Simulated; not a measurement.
Level of theory: DFT PBE, scalar-relativistic, plane waves, PAW. All cells share a 420 eV cutoff and Γ-centred k meshes spaced about 0.3 Å⁻¹ or finer (0.25 for metals, 2π included). No spin polarisation. Cell and atoms relax within the symmetry of the start, first on a coarse mesh.

One candidate of a structure search for BaGe was built on the sites of a database cell of CsTe (Pbam), with a guessed size:

```yaml
crystal:
  lattice:
    - [5.36589, 0.00000, 0.00000]
    - [0.00000, 10.11192, 0.00000]
    - [0.00000, 0.00000, 4.40080]
  atoms:
    - { symbol: Ba, position: [0.83141, 0.36278, 0.50000] }
    - { symbol: Ba, position: [0.16859, 0.63722, 0.50000] }
    - { symbol: Ba, position: [0.33141, 0.13722, 0.50000] }
    - { symbol: Ba, position: [0.66859, 0.86278, 0.50000] }
    - { symbol: Ge, position: [0.36410, 0.40359, 0.00000] }
    - { symbol: Ge, position: [0.63590, 0.59641, 0.00000] }
    - { symbol: Ge, position: [0.86410, 0.09641, 0.00000] }
    - { symbol: Ge, position: [0.13590, 0.90359, 0.00000] }
```

Task: Where does the relaxation end?

Result: It goes from Pbam at 29.8 Å³/atom to Pbam at 31.6 Å³/atom. Conventional cell: a = 5.721 Å, b = 11.323 Å, c = 3.905 Å. Around Ba lie 8 Ge at 3.45–3.61 Å and 5 Ba at 3.70–3.91 Å; Ge has 1 Ge at 2.53 Å and 8 Ba at 3.45–3.61 Å.

```
Ba Ge
1.0
     5.72140    0.00000    0.00000
     0.00000   11.32294    0.00000
     0.00000    0.00000    3.90531
Ba Ge
4 4
Direct
  0.84852 0.35564 0.50000
  0.15148 0.64436 0.50000
  0.34852 0.14436 0.50000
  0.65148 0.85564 0.50000
  0.36444 0.41196 0.00000
  0.63557 0.58804 0.00000
  0.86443 0.08804 0.00000
  0.13556 0.91196 0.00000
```

Task: How far does this end lie above the lowest BaGe cell of the search, and what is that cell?

Result: It lies 121 meV/atom above the lowest cell, into which a cell as deposited in COD also relaxes. That cell is of the CrB type. Space group Cmcm (No. 63), orthorhombic, a = 5.080 Å, b = 12.164 Å, c = 4.344 Å. Around Ba lie 7 Ge at 3.45–3.64 Å, 2 Ba at 3.97 Å and 6 Ba at 4.33–4.34 Å; Ge is surrounded by 2 Ge at 2.68 Å and 7 Ba at 3.45–3.64 Å. Counting Ge atoms around Ba (those within 1.25 times the shortest such distance or 1.15 times the sum of covalent radii, 1.27 where that leaves under three), the guess's end has Ba 8 and the lowest cell has Ba 7. The guess's end holds Ge–Ge pairs (shortest 2.53 Å); in the lowest cell the shortest Ge–Ge distance is 2.68 Å, near bonding range too. The lowest cell has 33.6 Å³/atom and no gap on its mesh; the guess's end has none either.

The guess's end is held by its symmetry and can be a saddle point. Forms with larger cells weren't tried and may lie lower. Some structure types and database cells were kept out of the candidates from the start, so a known form may be missing.

Run times: 5 of the runs behind this (PBE cell relaxation; inputs of 4 to 8 atoms) took 14 s to 3.1 min of wall time each (median 42 s), on one thread of AMD EPYC 9R45 (Zen 5). Launch command: `dft run input.yaml --threads 1 --pin off --max-ram 2560MiB --backend cpu --events-out ev --progress --plain --runs-dir out`. The hosts were shared, so the times are rough. The program was a development build.
